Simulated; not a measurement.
The system is Nb2AlC.

```
Nb Al C
1.0
     3.12257    0.00000    0.00000
    -1.56128    2.70422    0.00000
     0.00000    0.00000   13.93807
Nb Al C
4 2 2
Direct
  0.33333 0.66667 0.41025
  0.66667 0.33333 0.91025
  0.66667 0.33333 0.58975
  0.33333 0.66667 0.08975
  0.66667 0.33333 0.25000
  0.33333 0.66667 0.75000
  0.00000 0.00000 0.50000
  0.00000 0.00000 0.00000
```

The cell is a database's computed one.

Base run:

```yaml
Program: an electronic-structure code
Functional: PBEsol
Potentials_or_basis: built-in PAW
Cutoff: 420 eV
Density_cutoff: 1680 eV
k_mesh: 10 × 10 × 2
Occupations: fermi-dirac, width 0.05 eV
Spin: no spin polarisation
```

Its results: band gap on the k mesh none (metal or under the smearing width); pressure -6.1 GPa; largest force 0.732 eV/Å.

**Question.** The run is repeated on the same cell with these changes: functional from PBEsol to r2SCAN; cutoff from 420 eV to 500 eV; density cutoff from 1680 eV to 2000 eV. What comes out?

**Answer.** Band gap on the k mesh none (metal or under the smearing width); pressure -2.4 GPa; largest force 0.416 eV/Å.

Caveats: the PAW data sets come from PBE, with cores solved anew for the run's functional, which leaves a small shift of forces and pressure.

Not every run made on this cell is shown here.

Wall-clock times with 8 atoms in the input: PBEsol single point, 5.4 s on 4 threads of Intel Xeon at 2.5 GHz (Skylake/Cascade Lake); r2SCAN band structure, 32 s on 4 threads of AMD EPYC (Zen 3). The times give a sense of scale, and aren't a controlled comparison. The hosts were shared with other jobs. The program was a development build.
